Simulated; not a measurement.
## CsPbCl3: the effect of functional

The system is CsPbCl3.

```
Pb Cs Cl
1.0
     5.60500    0.00000    0.00000
     0.00000    5.60500    0.00000
     0.00000    0.00000    5.60500
Pb Cs Cl
1 1 3
Cartesian
  2.8025 2.8025 2.8025
  0.0000 0.0000 0.0000
  2.8025 0.0000 2.8025
  0.0000 2.8025 2.8025
  2.8025 2.8025 0.0000
```

Alike in all runs:

```yaml
Program: an electronic-structure code
Task: band structure
Potentials_or_basis: all-electron LAPW, scalar-relativistic
Cutoff: 193 eV (chosen from the basis error)
Basis_error_allowed: 0.002 eV/atom
k_mesh: 5 × 5 × 5
Occupations: fermi-dirac, width 0.05 eV
Spin: no spin polarisation
```

```csv
functional,pressure (GPa)
PBEsol,0.1
LDA,-1.2
r2SCAN,?
PBE,1.7
```

Q: What does the run with functional r2SCAN give?

A: Pressure 0.9 GPa.

Timing: 4 timed runs behind this (inputs of 5 atoms) took 9 to 11 s of wall time each, on 4 threads of Arm Neoverse V2. The hosts were shared, and the program was a development build.
